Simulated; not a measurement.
Runs of the program on HfTe2. The structure is trigonal, space group P-3m1 (No. 164). Conventional cell: a = 3.992 Å, b = 3.992 Å, c = 7.032 Å, α = 90.00°, β = 90.00°, γ = 120.00°. Around Hf (site symmetry -3m) lie 6 Te at 2.89 Å. Around Te (site symmetry 3m) lie 3 Hf at 2.89 Å. The cell is a database's computed one.

```csv
share of exact exchange,gap on the mesh (eV),pressure (GPa),largest force (eV/Å)
0.1,none,0.4,0.21
0.2,none,0.5,(a)
0.05,none,0.5,0.25
0.15,none,0.4,0.16
```

Alike in all rows: task single point; level HSE06 form with a typed share of exact exchange; potentials or basis built-in PAW; no spin polarisation; cell as given; k mesh 4 × 4 × 2; cutoff (eV) 420; smearing fermi-dirac 0.05 eV; the mesh is coarse, so values aren't converged.

**Question.** Estimate the missing entries.

**Answer.** (a) 0.09.

Caveats: all runs use coarse meshes; the PAW data sets come from PBE, with cores solved anew for the run's functional, which leaves a small shift of forces and pressure; the thresholds are loose for stress.

A k mesh can miss the band edges, and the runs leave out spin-orbit coupling on Hf, Te.

A gap of «none» marks a metal or a gap under the smearing width.

Time and hardware: 4 timed runs behind this (inputs of 3 atoms) took 17 to 21 s of wall time each, on 2 threads of Arm Neoverse V2. Launch command: `dft run input.yaml --threads 2 --pin off --max-ram 5632MiB --backend cpu --events-out ev --progress --plain --runs-dir out`. The hosts were shared, and the program was a development build.
